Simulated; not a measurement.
Runs of the program on Nb. It takes space group Im-3m (No. 229, cubic). Conventional cell: a = 3.328 Å, b = 3.328 Å, c = 3.328 Å, α = 90.00°, β = 90.00°, γ = 90.00°. Nb (site symmetry m-3m) has 8 Nb at 2.88 Å as nearest neighbours.

```csv
task,level,cell,cutoff (eV),basis error allowed,gap on the mesh (eV),pressure (GPa),V0 of scaled cells (Å³/atom),B0 (GPa)
equation of state,PBEsol,as given,-,0.0005 eV/atom,-,-,(a),(b)
equation of state,r2SCAN,as given,-,0.001 eV/atom,-,-,18.09,180
single point,PBEsol,as given,217,0.001 eV/atom,none,-7.8,-,-
single point,PBEsol,cell strained at random at fixed volume,224,0.001 eV/atom,none,-7.9,-,-
```

Alike in all rows: potentials or basis all-electron LAPW, scalar-relativistic; no spin polarisation; k mesh 11 × 11 × 11; smearing fermi-dirac 0.05 eV.

**Question.** Fill in the values left out.

**Answer.** (a) 17.59; (b) 181.

A k mesh can miss the band edges, and the runs leave out spin-orbit coupling on Nb.

A gap of «none» marks a metal or a gap under the smearing width.

Cost: 4 timed runs behind this needed 4.1 to 52 s of wall time each, on one thread of AMD EPYC 9R45 (Zen 5) or Arm Neoverse V2. The hosts were shared, so the times are rough. The program was a development build.
